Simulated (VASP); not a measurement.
SrAlSi:

```
Sr Al Si
1.0
     4.24978    0.00000    0.00000
    -2.12489    3.68042    0.00000
     0.00000    0.00000    4.77950
Sr Al Si
1 1 1
Cartesian
  0.0000 0.0000 0.0000
  2.1249 1.2268 2.3897
  0.0000 2.4536 2.3897
```

Measurements of this composition are mostly on another form, of space group No. 191.

```yaml
Program: VASP 6.6.1
Task: relaxation of cell and atoms
Functional: RPBE
Potentials_or_basis: VASP PAW PBE potentials, release 64 (Sr_sv, Al, Si)
Cutoff: 600 eV
k_mesh: 12 × 12 × 8
Occupations: methfessel-paxton, width 0.1 eV
Spin: no spin polarisation
```

At the start: pressure 1.8 GPa; volume 24.92 Å³/atom.

Task: Where does the relaxation end?

Result: Over 6 steps the energy falls by 4.4 meV/atom and the volume is 25.75 Å³/atom (+3.3 %); space group P-6m2 (No. 187, to 0.05 Å).

The path:
```csv
step,energy change (eV),largest force (eV/Å),pressure (GPa),volume (Å³)
1,0.0000,0.0000,1.80,74.76
2,-0.0114,0.0000,-0.53,77.83
3,-0.0130,0.0000,0.05,77.01
4,-0.0130,0.0000,0.03,77.05
5,-0.0132,0.0000,-0.01,77.15
6,-0.0133,0.0000,-0.03,77.26
```

Final structure:
```xyz
3
Lattice="4.2959 0.0000 0.0000 -2.1480 3.7204 0.0000 0.0000 0.0000 4.8339" Properties=species:S:1:pos:R:3 pbc="T T T"
Sr    0.0000    0.0000    0.0000
Al    2.1480    1.2401    2.4170
Si    0.0000    2.4802    2.4170
```

Caveat: the PAW data sets were made with another functional, which shifts forces and pressure a little.

The RPBE cell relaxation behind this (3 atoms in its input) needed 2.2 min of wall time on one MPI rank of Intel Xeon 6975P-C (Granite Rapids). Command: `mpirun -np 1 vasp_std > vasp.out`. The host was shared with other jobs.
